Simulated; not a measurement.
**HgPd: energy and pressure over a range of volumes**

Aim: scale the cell of HgPd up and down at fixed shape and fractional positions, and get the equilibrium volume and bulk modulus with LAPW, PAW and all-electron datasets made for the crystal.

Method: DFT r²SCAN, scalar-relativistic.

### 1 The starting structure

It takes space group P4/mmm (No. 123, tetragonal). The conventional cell has a = 3.061 Å, b = 3.061 Å, c = 3.775 Å, α = 90.00°, β = 90.00°, γ = 90.00°. Around Hg (site symmetry 4/mmm) lie 8 Pd at 2.87 Å and 4 Hg at 3.06 Å. Pd (site symmetry 4/mmm) is surrounded by 8 Hg at 2.87 Å and 4 Pd at 3.06 Å.

Structure file:

```cif
data_structure
_symmetry_space_group_name_H-M 'P4/mmm'
_symmetry_Int_Tables_number 123
_cell_length_a 3.0614
_cell_length_b 3.0614
_cell_length_c 3.7748
_cell_angle_alpha 90.000
_cell_angle_beta 90.000
_cell_angle_gamma 90.000
_cell_volume 35.38
loop_
_atom_site_label
_atom_site_type_symbol
_atom_site_symmetry_multiplicity
_atom_site_Wyckoff_symbol
_atom_site_fract_x
_atom_site_fract_y
_atom_site_fract_z
_atom_site_occupancy
Hg1 Hg 1 a 0.00000 0.00000 0.00000 1
Pd1 Pd 1 d 0.50000 0.50000 0.50000 1
```

The file gives the conventional cell by its symmetry; the runs use the cell typed in the input.

Structure from a Materials Project entry, not relaxed further.

Atoms are numbered in the order of the input: Hg1, Pd2.

### 2 Volume × 0.9405, LAPW

The input, input.yaml:

```yaml
crystal:
  lattice:
    - [2.9994286073, 0.0, 0.0]
    - [0.0, 2.9994286073, 0.0]
    - [0.0, 0.0, 3.6983680756]
  atoms:
    - { symbol: Hg, position: [0.0, 0.0, 0.0] }
    - { symbol: Pd, position: [0.5, 0.5, 0.5] }
kpoints:
  mp_grid: { grid: [12, 12, 10] }
scf:
  occupations: { method: fermi_dirac, width: 0.08 }
hamiltonian:
  xc: r2scan
  pseudopotentials: { kind: all_electron, lapw: { basis_error: 0.0005 } }
output:
  forces: true
  stress: true
  eigenvalues: true
```

Launch:

```sh
$ dft run input.yaml --threads 1 --pin off --max-ram 2048MiB --backend cpu --events-out ev --progress --plain --runs-dir out
```

The log of the run (excerpt; [...] marks lines left out):

```text
LAPW: plane waves up to 8.533 Å⁻¹, error target 5.0e-4 eV per atom; small_component_spin mean_spin; Pd in spheres of 1.395 Å, 28 of its electrons in bands, Dirac shells []; Hg in spheres of 1.419 Å, 44 of its electrons in bands, Dirac shells []
[...]
Pseudopotentials: kind: all_electron
Pseudopotential: Hg, LAPW, valence charge 44, Koelling and Harmon's equation, gaussian nucleus
Pseudopotential: Pd, LAPW, valence charge 28, Koelling and Harmon's equation, gaussian nucleus
Functional definition: r2SCAN
[...]
Crystal: 2 atoms, lattice volume = 33.273 Å³
Basis set: ecut = 277.4406568883588 eV, 347 PW (Γ), exchange–correlation at level 3
Bands: 44, of which v1, the nominal top of the filled ones, is band 36 counted from 1 (35 counted from 0)
Symmetry: 16 space group operations
Space group: P4/mmm (ITA 123), of the structure as read, at distance tolerance 3.2e-5 Å
k-points: 168 of 1440
[...]
SCF iter   1: F=—  HF=-671219.867177 eV  |F-HF|=—  |Δ(HF+E_count)|=         —  Δρ=3.25e-2  dr2=3.59e-1  dr2_τ=2.07e0  ethr=4.99e-4  ⟨swp⟩=3.0  Hψ=44543  notcnv=0
[...]
the basis was enlarged: its passes take 2.9 MiB over the memory plan, 1 of 1 planned eigensolver slots
[...]
SCF iter  11: F=-671219.367551 eV  HF=-671219.367551 eV  |F-HF|=1.83e-8  |Δ(HF+E_count)|=   5.47e-9  Δρ=8.20e-6  dr2=3.18e-8  dr2_τ=6.21e-8  ethr=5.44e-10  ⟨swp⟩=2.6  Hψ=21369  notcnv=0
[...]
SCF converged after 11 iterations
Free energy (F): -671219.367551 eV
[...]
E sigma→0 (E₀):  -671219.363044 eV
Entropy (-TS):   -0.009014 eV (-4.507 meV/atom)
Fermi energy:    23.155267 eV
[...]
--- Forces (eV/Å), atoms counted from 1 ---
  atom   1  Hg    -0.00000000     0.00000000     0.00000000
  atom   2  Pd    -0.00000000     0.00000000     0.00000000
[...]
--- Stress (GPa, compression-positive) ---
        7.519852       0.000000       0.000000
        0.000000       7.519852       0.000000
        0.000000       0.000000       7.352649
  P = ⅓ Tr σ = 7.4641 GPa (74.641 kbar)
--- Band table (eV; the first three rows and the last of 168) ---
[...]
```

Wall time 54 s (1 thread of Intel Xeon 6975P-C (Granite Rapids), shared host).

In short: pressure 7.46 GPa; no gap.

### 3 Volume × 0.9405, PAW

input.yaml: that of step 2 with these lines changed.

```diff
@@ -14,3 +14,3 @@
   xc: r2scan
-  pseudopotentials: { kind: all_electron, lapw: { basis_error: 0.0005 } }
+  pseudopotentials: { kind: paw }
 output:
@@ -19 +19,6 @@
   eigenvalues: true
+  efg: { contact_densities: true }
+  write_density: true
+  write_potential: true
+  elf: true
+  volumetric_format: npy
```

Launch:

```sh
$ dft run input.yaml --threads 1 --pin off --max-ram 2048MiB --backend cpu --events-out ev --progress --plain --runs-dir out
```

The log of the run (excerpt; [...] marks lines left out):

```text
Pd, Hg: output.efg is read without spin–orbit coupling, which moves field gradients at and beside such atoms by some per cent and up to a factor of two; PAW files take it under magnetization.noncollinear and magnetization.spin_orbit
[...]
Pseudopotentials: kind: paw
Pseudopotential: Hg, paw, valence charge 20, recommended cutoff 500 eV (meta_gga)
Pseudopotential: Pd, paw, valence charge 18, recommended cutoff 500 eV (meta_gga)
[... 1 set-up line as earlier in the session ...]
[...]
Crystal: 2 atoms, lattice volume = 33.273 Å³
Basis set: ecut = 500 eV, 861 PW (Γ), exchange–correlation on 96×96×108 points (64 copies of the dense FFT grid, shifted against one another)
Bands: 23, of which v1, the nominal top of the filled ones, is band 19 counted from 1 (18 counted from 0)
[... 2 set-up lines as earlier in the session ...]
[...]
Free energy (F): -20813.990332 eV
[...]
E sigma→0 (E₀):  -20813.985828 eV
Entropy (-TS):   -0.009009 eV (-4.505 meV/atom)
Fermi energy:    20.192604 eV
[...]
--- Forces (eV/Å), atoms counted from 1 ---
  atom   1  Hg    -0.00000000    -0.00000000     0.00000000
  atom   2  Pd     0.00000000     0.00000000     0.00000000
[...]
--- Stress (GPa, compression-positive) ---
        7.478000       0.000000       0.000000
        0.000000       7.478000       0.000000
        0.000000       0.000000       7.304427
  P = ⅓ Tr σ = 7.4201 GPa (74.201 kbar)
--- PAW observables at the nuclei: V_zz in 10²¹ V/m², potentials from the cell's mean, atoms counted from 1 ---
  atom   1  Hg V_zz =   -10.104614   η = 0.0000   by run symmetry: allowed
            electrostatic potential = -16800.665841 V   contact ρ = 14123164.169696 e/Å³
  atom   2  Pd V_zz =    +3.271990   η = 0.0000   by run symmetry: allowed
            electrostatic potential = -7256.884381 V   contact ρ = 865041.770097 e/Å³
--- Band table (eV; the first three rows and the last of 168) ---
[... band rows left out ...]
[...]
```

It took 11 s on 1 thread of Intel Xeon 6975P-C (Granite Rapids), shared host.

In short: pressure 7.42 GPa; no gap; Vzz Hg1 -10.10 (η = 0.00), Pd2 3.27 (η = 0.00) (10²¹ V/m²).

### 4 Volume × 0.9405, crystal datasets

input.yaml: that of step 3 with these lines changed.

```diff
@@ -14,3 +14,3 @@
   xc: r2scan
-  pseudopotentials: { kind: paw }
+  pseudopotentials: { kind: all_electron, datasets: crystal }
 output:
@@ -20,5 +20 @@
   efg: { contact_densities: true }
-  write_density: true
-  write_potential: true
-  elf: true
-  volumetric_format: npy
```

Launch:

```sh
$ dft run input.yaml --threads 1 --pin off --max-ram 2048MiB --backend cpu --events-out ev --progress --plain --runs-dir out
```

The log of the run (excerpt; [...] marks lines left out):

```text
[...]
Pd, Hg: output.efg is read without spin–orbit coupling, which moves field gradients at and beside such atoms by some per cent and up to a factor of two; PAW files take it under magnetization.noncollinear and magnetization.spin_orbit
[...]
[... 1 set-up line as earlier in the session ...]
Pseudopotential: Hg, paw, valence charge 20, recommended cutoff 280 eV (normal), Koelling and Harmon's equation, gaussian nucleus
Pseudopotential: Pd, paw, valence charge 18, recommended cutoff 280 eV (normal), Koelling and Harmon's equation, gaussian nucleus
[... 1 set-up line as earlier in the session ...]
[...]
Crystal: 2 atoms, lattice volume = 33.273 Å³
Basis set: ecut = 280 eV, 355 PW (Γ), exchange–correlation on 72×72×81 points (27 copies of the dense FFT grid, shifted against one another)
Bands: 23, of which v1, the nominal top of the filled ones, is band 19 counted from 1 (18 counted from 0)
[...]
Fermi energy:    23.155802 eV
[...]
  The terms above E_closure are by the made datasets' own strengths, without shells solved beside the bands.
--- Forces (eV/Å), atoms counted from 1 ---
  atom   1  Hg    -0.00000000     0.00000000     0.00000000
  atom   2  Pd    -0.00000000    -0.00000000     0.00000000
[...]
--- Stress (GPa, compression-positive) ---
        7.540663       0.000000       0.000000
        0.000000       7.540663       0.000000
        0.000000       0.000000       7.365856
  P = ⅓ Tr σ = 7.4824 GPa (74.824 kbar)
--- PAW observables at the nuclei: V_zz in 10²¹ V/m², potentials from the cell's mean, atoms counted from 1 ---
  atom   1  Hg V_zz =   -10.087118   η = 0.0000   by run symmetry: allowed
            electrostatic potential = -16800.495133 V   contact ρ = 14090746.164611 e/Å³
  atom   2  Pd V_zz =    +3.338843   η = 0.0000   by run symmetry: allowed
            electrostatic potential = -7257.757878 V   contact ρ = 864225.358209 e/Å³
--- Band table (eV; the first three rows and the last of 168) ---
[... band rows left out ...]
[...]
```

Wall time 50 s (1 thread of Intel Xeon 6975P-C (Granite Rapids), shared host).

In short: pressure 7.48 GPa; no gap; Vzz Hg1 -10.09 (η = 0.00), Pd2 3.34 (η = 0.00) (10²¹ V/m²).

### 5 Volume × 0.97, LAPW

The input, input.yaml:

```yaml
crystal:
  lattice:
    - [3.0304666388, 0.0, 0.0]
    - [0.0, 3.0304666388, 0.0]
    - [0.0, 0.0, 3.7366387198]
  atoms:
    - { symbol: Hg, position: [0.0, 0.0, 0.0] }
    - { symbol: Pd, position: [0.5, 0.5, 0.5] }
kpoints:
  mp_grid: { grid: [12, 12, 10] }
scf:
  occupations: { method: fermi_dirac, width: 0.08 }
hamiltonian:
  xc: r2scan
  pseudopotentials: { kind: all_electron, lapw: { basis_error: 0.0005 } }
output:
  forces: true
  stress: true
  eigenvalues: true
```

Launch:

```sh
$ dft run input.yaml --threads 1 --pin off --max-ram 2048MiB --backend cpu --events-out ev --progress --plain --runs-dir out
```

The log of the run (excerpt; [...] marks lines left out):

```text
LAPW: plane waves up to 8.434 Å⁻¹, error target 5.0e-4 eV per atom; small_component_spin mean_spin; Pd in spheres of 1.410 Å, 28 of its electrons in bands, Dirac shells []; Hg in spheres of 1.433 Å, 44 of its electrons in bands, Dirac shells []
[...]
[... 4 set-up lines as earlier in the session ...]
[...]
Crystal: 2 atoms, lattice volume = 34.316 Å³
Basis set: ecut = 271.02851845613134 eV, 347 PW (Γ), exchange–correlation at level 3
Bands: 44, of which v1, the nominal top of the filled ones, is band 36 counted from 1 (35 counted from 0)
[... 2 set-up lines as earlier in the session ...]
k-points: 168 of 1440
[...]
the basis was enlarged: its passes take 2.7 MiB over the memory plan, 1 of 1 planned eigensolver slots
[...]
SCF iter  11: F=-671219.399805 eV  HF=-671219.399805 eV  |F-HF|=3.67e-8  |Δ(HF+E_count)|=   5.70e-9  Δρ=9.15e-6  dr2=4.61e-8  dr2_τ=4.42e-8  ethr=6.40e-11  ⟨swp⟩=2.0  Hψ=36386  notcnv=0
[...]
SCF converged after 11 iterations
Free energy (F): -671219.399805 eV
[...]
E sigma→0 (E₀):  -671219.394850 eV
Entropy (-TS):   -0.009909 eV (-4.954 meV/atom)
Fermi energy:    22.272126 eV
[...]
--- Forces (eV/Å), atoms counted from 1 ---
  atom   1  Hg    -0.00000000    -0.00000000     0.00000000
  atom   2  Pd    -0.00000000    -0.00000000     0.00000000
[...]
--- Stress (GPa, compression-positive) ---
        2.661121       0.000000       0.000000
        0.000000       2.661121       0.000000
        0.000000       0.000000       2.493114
  P = ⅓ Tr σ = 2.6051 GPa (26.051 kbar)
--- Band table (eV; the first three rows and the last of 168) ---
[...]
```

Run time: 84 s. Hardware: 1 thread of Intel Xeon 6975P-C (Granite Rapids), shared host.

In short: pressure 2.61 GPa; no gap.

### 6 Volume × 0.97, PAW

input.yaml: that of step 5 with these lines changed.

```diff
@@ -14,3 +14,3 @@
   xc: r2scan
-  pseudopotentials: { kind: all_electron, lapw: { basis_error: 0.0005 } }
+  pseudopotentials: { kind: paw }
 output:
@@ -19 +19,2 @@
   eigenvalues: true
+  efg: { contact_densities: true }
```

Launch:

```sh
$ dft run input.yaml --threads 1 --pin off --max-ram 2048MiB --backend cpu --events-out ev --progress --plain --runs-dir out
```

The log of the run (excerpt; [...] marks lines left out):

```text
Pd, Hg: output.efg is read without spin–orbit coupling, which moves field gradients at and beside such atoms by some per cent and up to a factor of two; PAW files take it under magnetization.noncollinear and magnetization.spin_orbit
[...]
[... 4 set-up lines as earlier in the session ...]
[...]
Crystal: 2 atoms, lattice volume = 34.316 Å³
Basis set: ecut = 500 eV, 877 PW (Γ), exchange–correlation on 96×96×120 points (64 copies of the dense FFT grid, shifted against one another)
Bands: 23, of which v1, the nominal top of the filled ones, is band 19 counted from 1 (18 counted from 0)
[... 2 set-up lines as earlier in the session ...]
[...]
Free energy (F): -20814.022341 eV
[...]
E sigma→0 (E₀):  -20814.017390 eV
Entropy (-TS):   -0.009902 eV (-4.951 meV/atom)
Fermi energy:    19.399336 eV
[...]
--- Forces (eV/Å), atoms counted from 1 ---
  atom   1  Hg    -0.00000000     0.00000000     0.00000000
  atom   2  Pd     0.00000000     0.00000000     0.00000000
[...]
--- Stress (GPa, compression-positive) ---
        2.629167       0.000000       0.000000
        0.000000       2.629167       0.000000
        0.000000       0.000000       2.453215
  P = ⅓ Tr σ = 2.5705 GPa (25.705 kbar)
--- PAW observables at the nuclei: V_zz in 10²¹ V/m², potentials from the cell's mean, atoms counted from 1 ---
  atom   1  Hg V_zz =    -9.852356   η = 0.0000   by run symmetry: allowed
            electrostatic potential = -16799.839334 V   contact ρ = 14123162.685671 e/Å³
  atom   2  Pd V_zz =    +3.067240   η = 0.0000   by run symmetry: allowed
            electrostatic potential = -7256.062388 V   contact ρ = 865039.291937 e/Å³
--- Band table (eV; the first three rows and the last of 168) ---
[... band rows left out ...]
[...]
```

It took 14 s on 1 thread of Intel Xeon 6975P-C (Granite Rapids), shared host.

This run gives: pressure 2.57 GPa; no gap; Vzz Hg1 -9.85 (η = 0.00), Pd2 3.07 (η = 0.00) (10²¹ V/m²).

### 7 Volume × 1.03, LAPW

The input, input.yaml:

```yaml
crystal:
  lattice:
    - [3.091704686, 0.0, 0.0]
    - [0.0, 3.091704686, 0.0]
    - [0.0, 0.0, 3.8121467143]
  atoms:
    - { symbol: Hg, position: [0.0, 0.0, 0.0] }
    - { symbol: Pd, position: [0.5, 0.5, 0.5] }
kpoints:
  mp_grid: { grid: [12, 12, 10] }
scf:
  occupations: { method: fermi_dirac, width: 0.08 }
hamiltonian:
  xc: r2scan
  pseudopotentials: { kind: all_electron, lapw: { basis_error: 0.0005 } }
output:
  forces: true
  stress: true
  eigenvalues: true
```

Launch:

```sh
$ dft run input.yaml --threads 1 --pin off --max-ram 2048MiB --backend cpu --events-out ev --progress --plain --runs-dir out
```

The log of the run (excerpt; [...] marks lines left out):

```text
LAPW: plane waves up to 8.244 Å⁻¹, error target 5.0e-4 eV per atom; small_component_spin mean_spin; Pd in spheres of 1.439 Å, 28 of its electrons in bands, Dirac shells []; Hg in spheres of 1.462 Å, 44 of its electrons in bands, Dirac shells []
[...]
[... 4 set-up lines as earlier in the session ...]
[...]
Crystal: 2 atoms, lattice volume = 36.439 Å³
Basis set: ecut = 258.9637424546495 eV, 347 PW (Γ), exchange–correlation at level 3
Bands: 44, of which v1, the nominal top of the filled ones, is band 36 counted from 1 (35 counted from 0)
[... 1 set-up line as earlier in the session ...]
Space group: P4/mmm (ITA 123), of the structure as read, at distance tolerance 3.3e-5 Å
k-points: 168 of 1440
[...]
the basis was enlarged: its passes take 2.4 MiB over the memory plan, 1 of 1 planned eigensolver slots
[...]
SCF iter  11: F=-671219.382711 eV  HF=-671219.382711 eV  |F-HF|=3.74e-8  |Δ(HF+E_count)|=   1.89e-8  Δρ=1.09e-5  dr2=6.12e-8  dr2_τ=2.87e-9  ethr=8.52e-10  ⟨swp⟩=2.7  Hψ=21372  notcnv=0
[...]
SCF converged after 11 iterations
Free energy (F): -671219.382711 eV
[...]
E sigma→0 (E₀):  -671219.376869 eV
Entropy (-TS):   -0.011684 eV (-5.842 meV/atom)
Fermi energy:    20.635397 eV
[...]
--- Forces (eV/Å), atoms counted from 1 ---
  atom   1  Hg    -0.00000000     0.00000000     0.00000000
  atom   2  Pd     0.00000000     0.00000000     0.00000000
[...]
--- Stress (GPa, compression-positive) ---
       -4.611929       0.000000       0.000000
        0.000000      -4.611929       0.000000
        0.000000       0.000000      -4.793674
  P = ⅓ Tr σ = -4.6725 GPa (-46.725 kbar)
--- Band table (eV; the first three rows and the last of 168) ---
[...]
```

Run time: 77 s. Hardware: 1 thread of Intel Xeon 6975P-C (Granite Rapids), shared host.

Result: pressure -4.67 GPa; no gap.

### 8 Volume × 1.03, PAW

input.yaml: that of step 7 with these lines changed.

```diff
@@ -14,3 +14,3 @@
   xc: r2scan
-  pseudopotentials: { kind: all_electron, lapw: { basis_error: 0.0005 } }
+  pseudopotentials: { kind: paw }
 output:
@@ -19 +19,2 @@
   eigenvalues: true
+  efg: { contact_densities: true }
```

Launch:

```sh
$ dft run input.yaml --threads 1 --pin off --max-ram 2048MiB --backend cpu --events-out ev --progress --plain --runs-dir out
```

The log of the run (excerpt; [...] marks lines left out):

```text
Pd, Hg: output.efg is read without spin–orbit coupling, which moves field gradients at and beside such atoms by some per cent and up to a factor of two; PAW files take it under magnetization.noncollinear and magnetization.spin_orbit
[...]
[... 4 set-up lines as earlier in the session ...]
[...]
Crystal: 2 atoms, lattice volume = 36.439 Å³
Basis set: ecut = 500 eV, 925 PW (Γ), exchange–correlation on 96×96×120 points (64 copies of the dense FFT grid, shifted against one another)
Bands: 23, of which v1, the nominal top of the filled ones, is band 19 counted from 1 (18 counted from 0)
[... 2 set-up lines as earlier in the session ...]
[...]
Free energy (F): -20814.004919 eV
[...]
E sigma→0 (E₀):  -20813.999081 eV
Entropy (-TS):   -0.011675 eV (-5.837 meV/atom)
Fermi energy:    17.929346 eV
[...]
--- Forces (eV/Å), atoms counted from 1 ---
  atom   1  Hg     0.00000000     0.00000000     0.00000000
  atom   2  Pd     0.00000000     0.00000000     0.00000000
[...]
--- Stress (GPa, compression-positive) ---
       -4.629884       0.000000       0.000000
        0.000000      -4.629884       0.000000
        0.000000       0.000000      -4.821470
  P = ⅓ Tr σ = -4.6937 GPa (-46.937 kbar)
--- PAW observables at the nuclei: V_zz in 10²¹ V/m², potentials from the cell's mean, atoms counted from 1 ---
  atom   1  Hg V_zz =    -9.191893   η = 0.0000   by run symmetry: allowed
            electrostatic potential = -16798.312159 V   contact ρ = 14123164.335494 e/Å³
  atom   2  Pd V_zz =    +2.695323   η = 0.0000   by run symmetry: allowed
            electrostatic potential = -7254.551602 V   contact ρ = 865034.476454 e/Å³
--- Band table (eV; the first three rows and the last of 168) ---
[... band rows left out ...]
[...]
```

Run time: 13 s. Hardware: 1 thread of Intel Xeon 6975P-C (Granite Rapids), shared host.

Result: pressure -4.69 GPa; no gap; Vzz Hg1 -9.19 (η = 0.00), Pd2 2.70 (η = 0.00) (10²¹ V/m²).

### 9 Volume × 1.06, LAPW

The input, input.yaml:

```yaml
crystal:
  lattice:
    - [3.1214344395, 0.0, 0.0]
    - [0.0, 3.1214344395, 0.0]
    - [0.0, 0.0, 3.84880422]
  atoms:
    - { symbol: Hg, position: [0.0, 0.0, 0.0] }
    - { symbol: Pd, position: [0.5, 0.5, 0.5] }
kpoints:
  mp_grid: { grid: [12, 12, 10] }
scf:
  occupations: { method: fermi_dirac, width: 0.08 }
hamiltonian:
  xc: r2scan
  pseudopotentials: { kind: all_electron, lapw: { basis_error: 0.0005 } }
output:
  forces: true
  stress: true
  eigenvalues: true
```

Launch:

```sh
$ dft run input.yaml --threads 1 --pin off --max-ram 2048MiB --backend cpu --events-out ev --progress --plain --runs-dir out
```

The log of the run (excerpt; [...] marks lines left out):

```text
LAPW: plane waves up to 8.155 Å⁻¹, error target 5.0e-4 eV per atom; small_component_spin mean_spin; Pd in spheres of 1.453 Å, 28 of its electrons in bands, Dirac shells []; Hg in spheres of 1.476 Å, 44 of its electrons in bands, Dirac shells []
[...]
[... 4 set-up lines as earlier in the session ...]
[...]
Crystal: 2 atoms, lattice volume = 37.500 Å³
Basis set: ecut = 253.3687597652991 eV, 345 PW (Γ), exchange–correlation at level 3
Bands: 44, of which v1, the nominal top of the filled ones, is band 36 counted from 1 (35 counted from 0)
[... 2 set-up lines as earlier in the session ...]
k-points: 168 of 1440
[...]
the basis was enlarged: its passes take 1.9 MiB over the memory plan, 1 of 1 planned eigensolver slots
[...]
SCF iter   9: F=-671219.342729 eV  HF=-671219.342729 eV  |F-HF|=3.26e-9  |Δ(HF+E_count)|=   9.10e-8  Δρ=1.67e-6  dr2=5.88e-10  dr2_τ=3.32e-9  ethr=1.78e-11  ⟨swp⟩=3.1  Hψ=23212  notcnv=0
[...]
SCF converged after 9 iterations
Free energy (F): -671219.342729 eV
[...]
E sigma→0 (E₀):  -671219.336484 eV
Entropy (-TS):   -0.012490 eV (-6.245 meV/atom)
Fermi energy:    19.886870 eV
[...]
--- Forces (eV/Å), atoms counted from 1 ---
  atom   1  Hg     0.00000000     0.00000000     0.00000000
  atom   2  Pd    -0.00000000     0.00000000     0.00000000
[...]
--- Stress (GPa, compression-positive) ---
       -7.234871      -0.000000      -0.000000
       -0.000000      -7.234871      -0.000000
       -0.000000      -0.000000      -7.427807
  P = ⅓ Tr σ = -7.2992 GPa (-72.992 kbar)
--- Band table (eV; the first three rows and the last of 168) ---
[...]
```

Wall time 67 s (1 thread of Intel Xeon 6975P-C (Granite Rapids), shared host).

This run gives: pressure -7.30 GPa; no gap.

[end of part 1 of 2]
